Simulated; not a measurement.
# ZnIn2Te4: input and output

Input file of the program:

```yaml
crystal:
  lattice:
    - [0.0, 6.090774, 0.0]
    - [6.090774, 0.0, 0.0]
    - [3.045387, 3.045387, -6.088784]
  atoms:
    - { symbol: In, position: [0.5, 0.5, 0.0] }
    - { symbol: In, position: [0.75, 0.25, 0.5] }
    - { symbol: Zn, position: [0.0, 0.0, 0.0] }
    - { symbol: Te, position: [0.375, 0.375, 0.75] }
    - { symbol: Te, position: [0.625, 0.125, 0.25] }
    - { symbol: Te, position: [0.875, 0.875, 0.75] }
    - { symbol: Te, position: [0.125, 0.625, 0.25] }
  symmetry: { tolerance: 0.0003 }
kpoints:
  mp_grid: { grid: [5, 5, 5], shift: [0, 0, 0] }
  band_path:
    path:
      - [0.0, 0.0, 0.0]
      - [0.5, -0.5, 0.0]
      - [0.5, -0.5, 0.25]
      - [0.0, -0.5, 0.0]
      - [0.0, 0.0, 0.0]
      - [0.0, 0.0, 0.5]
      - [0.0, -0.37491828, 0.31254086]
      - [0.0, -0.62508172, -0.31254086]
      - [0.0, 0.0, 0.0]
      - [0.5, -0.5, 0.0]
      - [0.37491828, -0.62508172, -0.12508172]
    npoints: 6
magnetization:
  spin_polarized: false
scf:
  occupations: { method: cold, width: 0.1173 }
  lower_state_search: "off"
  max_iter: 200
hamiltonian:
  pseudopotentials: { kind: paw }
  xc: r2scan
basis:
  ecutwfc: 500
  fft_grid_basis: typed
output:
  forces: true
  stress: true
  eigenvalues: true
  bader: true
  populations: true
  elf: true
  write_potential: true
  volumetric_format: npy
  dos:
    e_range: [-12, 8]
    de: 0.05
    projected: { site_lists: { In: [In], Te: [Te], Zn: [Zn] } }
checkpoint:
  read: saved_state
```

The saved state is an earlier solution for the same cell, perhaps on another mesh. 

Parts of the output:

```
SCF iter   1: F=—  Δρ=4.87e-4  dr2=2.55e-4  dr2_τ=5.15e-5
SCF iter   2: F=—  S|Δr|=    0.00e0  Δρ=2.57e-4  dr2=6.47e-5  dr2_τ=5.00e-6
SCF iter   3: F=—  S|Δr|=    0.00e0  Δρ=5.84e-5  dr2=6.59e-6  dr2_τ=1.67e-7
SCF iter   4: F=—  S|Δr|=    0.00e0  Δρ=3.91e-5  dr2=2.09e-6  dr2_τ=3.15e-8
SCF iter   5: F=—  S|Δr|=    0.00e0  Δρ=1.07e-5  dr2=1.57e-7  dr2_τ=9.16e-9
SCF iter   6: F=-42531.0492 eV  S|Δr|=    0.00e0  Δρ=2.29e-6  dr2=1.29e-8  dr2_τ=3.43e-10
Free energy (F): -42531.0492 eV
Harris-Foulkes:  -42531.0492 eV  (|F-HF|=3.17e-9)
Internal energy: -42531.0492 eV  (E = F + TS)
E sigma→0 (E₀):  -42531.0492 eV
Fermi energy:    7.9696 eV
--- Per-component energies (eV) ---
  E_band       = -1289.1931
  E_kinetic    = 1347.6314
  E_local      = -10628.3572  (includes V_loc(G=0)·N_el)
  E_nonlocal   = 114.7325
  E_hartree    = 5578.5344
  E_xc         = -989.7689
  E_vxc        = -717.9868  (∫ρ·V_xc dr)
  E_paw        = -28968.2029  (= ΣΔE_a)
  E_vpaw       = -2607.3881  (= ΣTr[D̂ρ^β])
  E_aug_tail   = -0.0002  (compensation charges beyond the density's cutoff)
  E_vtau       = 45.1112  (kinetic-family band-sum trace: ∫τ·v_τ [+ j·A + Jᵃ·Aᵃ] dr)
  E_ewald      = -8988.5062
  E_core_change = 2.8879  (= ΣΔE_core)
  E_smearing   = 0.0000  (= −TS)
--- Forces (eV/Å), atoms counted from 1 ---
  atom   1  In     0.0000     0.0000     0.0000
  atom   2  In     0.0000     0.0000     0.0000
  atom   3  Zn     0.0000     0.0000     0.0000
  atom   4  Te     0.2360    -1.8332     0.3163
  atom   5  Te    -1.8332    -0.2360    -0.3163
  atom   6  Te    -0.2360     1.8332     0.3163
  atom   7  Te     1.8332     0.2360    -0.3163
--- Stress (GPa, compression-positive) ---
        7.7283       0.0000       0.0000
        0.0000       7.7283       0.0000
        0.0000       0.0000       7.5431
  P = ⅓ Tr σ = 7.6666 GPa (76.666 kbar)
--- Löwdin populations: 7 sites ---
  site symbol       q [e]
     0     In     12.8638
     1     In     12.8830
     2     Zn     10.8263
     3     Te     16.2514
     4     Te     16.2514
     5     Te     16.2514
     6     Te     16.2514
  spilling = 0.0041 (of n_electrons = 102.0000)
```

Total energies depend on the potentials used, so only differences within one code and one set of settings carry meaning.

Origin: a database entry at a rescaled volume. Caveats: atoms or cell far from equilibrium.

Run time: the run behind this (7 atoms in its input) took 4.1 min of wall time on one thread (processor not recorded). The program was a development build.
